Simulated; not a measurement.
**ZnCu2SiSe4: the cell at several levels of theory**

Cell and atoms of ZnCu2SiSe4 (database structure) are relaxed in turn with PBE and r2SCAN.

The runs shown are made with an electronic-structure code. PAW datasets, plane waves, zero pressure. Spin-unpolarised throughout; all numbers are computed.

## Step 1: The structure to begin with

It is orthorhombic, Pmn2_1 (No. 31); a = 7.834 Å, b = 6.844 Å, c = 6.511 Å in the conventional setting, 21.82 Å³ an atom. Zn has 4 Se at 2.46–2.53 Å; Si has 4 Se at 2.32–2.34 Å; Cu has 4 Se at 2.42–2.45 Å; Se has 1 Si at 2.32 Å and 2 Cu at 2.42 Å and 1 Zn at 2.49 Å; Se has 1 Si at 2.33 Å and 2 Cu at 2.42 Å and 1 Zn at 2.46 Å.

As a file:

```cif
data_structure
_symmetry_space_group_name_H-M 'P 1'
_symmetry_Int_Tables_number 1
_cell_length_a 7.8339
_cell_length_b 6.8440
_cell_length_c 6.5111
_cell_angle_alpha 90.000
_cell_angle_beta 90.000
_cell_angle_gamma 90.000
_cell_volume 349.09
loop_
_atom_site_label
_atom_site_type_symbol
_atom_site_fract_x
_atom_site_fract_y
_atom_site_fract_z
_atom_site_occupancy
Zn1 Zn 0.50000 0.34938 0.65660 1
Zn2 Zn 0.00000 0.65062 0.15660 1
Si1 Si 0.50000 0.67029 0.15525 1
Si2 Si 0.00000 0.32971 0.65525 1
Cu1 Cu 0.25283 0.17412 0.16317 1
Cu2 Cu 0.74717 0.17412 0.16317 1
Cu3 Cu 0.24717 0.82588 0.66317 1
Cu4 Cu 0.75283 0.82588 0.66317 1
Se1 Se 0.50000 0.35006 0.03950 1
Se2 Se 0.00000 0.64994 0.53951 1
Se3 Se 0.50000 0.68270 0.51323 1
Se4 Se 0.00000 0.31730 0.01323 1
Se5 Se 0.24015 0.16243 0.53509 1
Se6 Se 0.75985 0.16243 0.53509 1
Se7 Se 0.25985 0.83757 0.03509 1
Se8 Se 0.74015 0.83757 0.03509 1
```

## Step 2: Relaxation with PBE

Contents of input.yaml:

```yaml
crystal:
  lattice:
    - [7.833868, 0.0, 0.0]
    - [0.0, 6.843992, 0.0]
    - [0.0, 0.0, 6.511105]
  atoms:
    - { symbol: Zn, position: [0.5, 0.349377, 0.656603] }
    - { symbol: Zn, position: [0.0, 0.650623, 0.156603] }
    - { symbol: Si, position: [0.5, 0.670287, 0.15525] }
    - { symbol: Si, position: [0.0, 0.329713, 0.65525] }
    - { symbol: Cu, position: [0.252833, 0.174122, 0.163168] }
    - { symbol: Cu, position: [0.747167, 0.174122, 0.163168] }
    - { symbol: Cu, position: [0.247167, 0.825878, 0.663168] }
    - { symbol: Cu, position: [0.752833, 0.825878, 0.663168] }
    - { symbol: Se, position: [0.5, 0.350062, 0.039505] }
    - { symbol: Se, position: [0.0, 0.649938, 0.539505] }
    - { symbol: Se, position: [0.5, 0.682703, 0.513225] }
    - { symbol: Se, position: [0.0, 0.317297, 0.013225] }
    - { symbol: Se, position: [0.240153, 0.162434, 0.53509] }
    - { symbol: Se, position: [0.759847, 0.162434, 0.53509] }
    - { symbol: Se, position: [0.259847, 0.837566, 0.03509] }
    - { symbol: Se, position: [0.740153, 0.837566, 0.03509] }
kpoints:
  mp_grid: { grid: [4, 4, 4] }
hamiltonian:
  xc: pbe
scf:
  occupations: { method: fermi_dirac, width: 0.02 }
relax:
  f_tol: 0.005
  cell: {}
output:
  write_density: true
  write_potential: true
  elf: true
  volumetric_format: npy
```

The runs that follow: r2SCAN: cell and atoms.

Q: Predict the outcome of this session. Wanted: for each run, a; b; c; volume; space group; SCF geometries.

The runs gave:

| level | a (Å) | b (Å) | c (Å) | volume (Å³/atom) | space group | SCF geometries |
| --- | --- | --- | --- | --- | --- | --- |
| PBE | 7.839 | 6.838 | 6.512 | 21.820 | Pmn2_1 | 6 |
| r2SCAN | 7.741 | 6.771 | 6.450 | 21.129 | Pmn2_1 | 5 |

From the start to the first minimum the volume moved by +0.0 %. r2SCAN gives the smallest cell and PBE the largest; they differ by 3.3 % in volume, a mean of 1.1 % in length. A measured a is 7.833 Å (300 K; a printed reference work, data compilation); the misses are PBE +0.1 %, r2SCAN -1.2 %. A measured c is 6.45 Å (300 K; a printed reference work, data compilation); the misses are PBE +1.0 %, r2SCAN +0.0 %. The calculation is for a static lattice, without the thermal expansion and zero-point motion that a measured cell holds.

**Sources of the measured values.**

From a printed reference work, data compilation, for a bulk crystal of ZnCu2SiSe4 at 300 K: lattice constant a 7.833 Å; lattice constant c 6.45 Å.

Wall time of the runs with 16 atoms in the input: r2SCAN relaxation, 80 s; PBE relaxation, 2.1 min. They ran on one NVIDIA H100 GPU, with 2 threads of AMD EPYC 7R13 (Zen 3). The times give a sense of scale, and aren't a controlled comparison. The hosts were shared, and the program was a development build.
